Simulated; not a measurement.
Relax this structure to zero stress and force, keeping its symmetry:

```cif
data_structure
_symmetry_space_group_name_H-M 'P 1'
_symmetry_Int_Tables_number 1
_cell_length_a 5.1451
_cell_length_b 5.1451
_cell_length_c 5.1451
_cell_angle_alpha 34.874
_cell_angle_beta 34.874
_cell_angle_gamma 34.874
_cell_volume 39.75
loop_
_atom_site_label
_atom_site_type_symbol
_atom_site_fract_x
_atom_site_fract_y
_atom_site_fract_z
_atom_site_occupancy
Ti1 Ti 0.24531 0.24531 0.24531 1
Ti2 Ti 0.75469 0.75469 0.75469 1
C1 C 0.50000 0.50000 0.50000 1
```

Level of theory: DFT PBE+D3(BJ), scalar-relativistic, plane waves, PAW.

Plane waves to 420 eV, a k mesh through Γ of 18×18×18 on the computed 3-atom cell and Gaussian smearing (0.10 eV); no spin polarisation.

Q: What does it relax to?

A: The volume drops by 0.57 Å³/atom to 12.68 Å³/atom, and the energy falls by 11.0 meV/atom. Final structure:
```
Ti C
1.0
     1.52322    0.87943    4.73400
    -1.52322    0.87943    4.73400
     0.00000   -1.75886    4.73400
Ti C
2 1
Direct
  0.24704 0.24704 0.24704
  0.75296 0.75296 0.75296
  0.50000 0.50000 0.50000
```

Course of the relaxation (steps run on the plane waves of an earlier cell, and the basis is chosen afresh near the end, so energy and pressure can step there; trial steps that raised the energy were taken back; energies are free energies):

```
step E − E_final (meV/atom) largest force component (eV/Å) P (GPa) V (Å³/atom)
   1                    11.0                           0.019    -5.85        13.25
   2                    17.1                           0.671     4.11        12.17
   3                     0.1                           0.093    -1.48        12.78
   4                    -0.4                           0.042     0.19        12.68
   5                    -0.4                           0.000     0.03        12.68
   6                    -0.4                           0.001     0.00        12.68
   7                     0.0                           0.000    -0.04        12.68
```

Cost: 1 run of about 3.2 core-minutes, on Intel Xeon Processor @ 2.70GHz (shared hosts).